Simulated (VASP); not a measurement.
A run of VASP 6.6.1 is set up as follows.

Contents of INCAR:

```
SYSTEM = SrCoO3
PREC = Accurate
ENCUT = 500
EDIFF = 1E-6
ISMEAR = -5
SIGMA = 0.05
LREAL = .FALSE.
LASPH = .TRUE.
NELM = 150
ALGO = Normal
ISIF = 2
LWAVE = .FALSE.
LCHARG = .FALSE.
ISPIN = 2
MAGMOM = 0 2 0 0 0
LORBIT = 11
LMAXMIX = 4
GGA = PE
IVDW = 1
NELMDL = 0
```

The input KPOINTS:

```
regular mesh
0
G
  9 9 9
  0 0 0
```

The input POSCAR:

```
SrCoO3
1.0
    3.8289000000      0.0000000000      0.0000000000
    0.0000000000      3.8289000000      0.0000000000
    0.0000000000      0.0000000000      3.8289000000
Sr Co O
1 1 3
Direct
    0.0000000000      0.0000000000      0.0000000000
    0.5000000000      0.5000000000      0.5000000000
    0.5000000000      0.0000000000      0.5000000000
    0.0000000000      0.5000000000      0.5000000000
    0.5000000000      0.5000000000      0.0000000000
```

Potentials or basis: VASP PAW PBE potentials, release 64 (Sr_sv, Co, O).

Command:

```console
$ cat potpaw_PBE.64/Sr_sv/POTCAR potpaw_PBE.64/Co/POTCAR potpaw_PBE.64/O/POTCAR > POTCAR
$ mpirun -np 1 vasp_std > vasp.out
```

Estimate the dispersion energy per atom.

-0.301 eV.

What does it give for the site moments?

Sr +0.01; Co +1.85; O +0.18 μB.

Predict the net moment.

2.54 μB per cell.

What does it give for the band gap on the k mesh?

None (metal or under the smearing width).

Caveat: atom-pairwise D2, TS and ULG terms overbind metals; a cell with one magnetic atom can't hold antiferromagnetic order, which such compounds often take; semilocal functionals often make such compounds metallic where correlation or magnetic order opens a gap, which also shifts bond lengths. With open d or f shells a metallic result of PBE can be an artefact of self-interaction; +U or a hybrid may open a gap.

Time and hardware: the VASP run behind this (5 atoms in its input) took 54 s of wall time on one MPI rank of Intel Xeon Platinum 8559C (Emerald Rapids). The host was shared with other jobs.
